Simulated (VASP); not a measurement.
A calculation with VASP 6.6.1 of SiTe2 (ASE script, structure typed inline):

The input run.py:

```python
from ase import Atoms
from ase.calculators.vasp import Vasp
from ase.dft.bandgap import bandgap

atoms = Atoms(
    ['Te', 'Te', 'Si'],
    cell=[[3.8004703723, 0.0, 0.0], [-1.9002351861, 3.2913038887, 0.0], [0.0, 0.0, 7.0790864]],
    scaled_positions=[[0.6666666667, 0.3333333333, 0.2265916], [0.3333333333, 0.6666666667, 0.7734084], [0.0, 0.0, 0.0]],
    pbc=True,
)
calc = Vasp(
    directory='calc',
    xc='pbe',
    pp='PBE',
    setups='recommended',
    pp_version='54',
    prec='Accurate',
    encut=520,
    ediff=1e-07,
    ismear=0,
    sigma=0.02,
    lreal=False,
    lasph=True,
    nelm=100,
    algo='Fast',
    isif=2,
    lwave=False,
    lcharg=True,
    lelf=True,
    lvhar=True,
    kpts=[8, 8, 4],
    gamma=True,
    nbands=15,
)
atoms.calc = calc

print('energy (eV):', atoms.get_potential_energy())
print('free energy (eV):', atoms.get_potential_energy(force_consistent=True))
print('forces (eV/A):')
print(atoms.get_forces())
print('stress (eV/A^3, Voigt):', atoms.get_stress())
print('Fermi level (eV):', calc.get_fermi_level())
gap, top, bottom = bandgap(calc)
print('band gap (eV):', gap, 'from (spin, k, band)', top, 'to', bottom)
```

Potentials or basis: VASP PAW PBE potentials, release 54 (Te, Si).

Command:

```console
$ python run.py
```

The cell comes from a database or a generator and needn't be the stable form of this composition.

**Question.** Write the same calculation in another form: native input, structure from a POSCAR.

**Answer.** As run:

File INCAR:

```
PREC     = Accurate       # precision mode
ENCUT    = 520            # plane-wave cutoff, eV
EDIFF    = 1E-7           # SCF threshold, eV
ISMEAR   = 0              # smearing method
SIGMA    = 0.02           # smearing width, eV
LREAL    = F              # projectors in reciprocal space
LASPH    = T              # aspherical terms in the spheres
NELM     = 100            # most SCF steps
ALGO     = Normal         # electronic algorithm
ISIF     = 2              # what is computed and relaxed
LWAVE    = F              # write WAVECAR
LCHARG   = F              # write CHGCAR
GGA      = PE             # functional
```

The input KPOINTS:

```
Automatic mesh
0
Gamma
  8 8 4
```

Contents of POSCAR:

```
SiTe2
3.8005
    0.999992204263      0.000000000000      0.000000000000
   -0.499996102118      0.866018652467      0.000000000000
    0.000000000000      0.000000000000      1.862672385212
Te Si
2 1
Direct
    0.6666666667      0.3333333333      0.2265916000
    0.3333333333      0.6666666667      0.7734084000
    0.0000000000      0.0000000000      0.0000000000
```

Potentials or basis: VASP PAW PBE potentials, release 54 (Te, Si).

Command:

```sh
$ cat potpaw_PBE.54/Te/POTCAR potpaw_PBE.54/Si/POTCAR > POTCAR
$ mpirun -np 1 vasp_std > vasp.out
```

Both were run:

|  | ASE script, structure typed inline | native input, structure from a POSCAR |
| --- | --- | --- |
| Pressure | 0.7 GPa | 0.7 GPa |
| Largest force | 0.248 eV/Å | 0.248 eV/Å |
| Band gap on the k mesh | none (metal or under the smearing width) | none (metal or under the smearing width) |

Keys that steer only the numerical path or the files written may differ.

Caveat: this functional lacks dispersion, which binds the layers, so the pressure and a relaxed spacing across them are unreliable.

Run times: of two timed runs behind this (PBE single point; inputs of 3 atoms), the shorter took 19 s of wall time and the longer 26 s, on one MPI rank of AMD EPYC 9R45 (Zen 5). The hosts were shared with other jobs, which can slow a run.
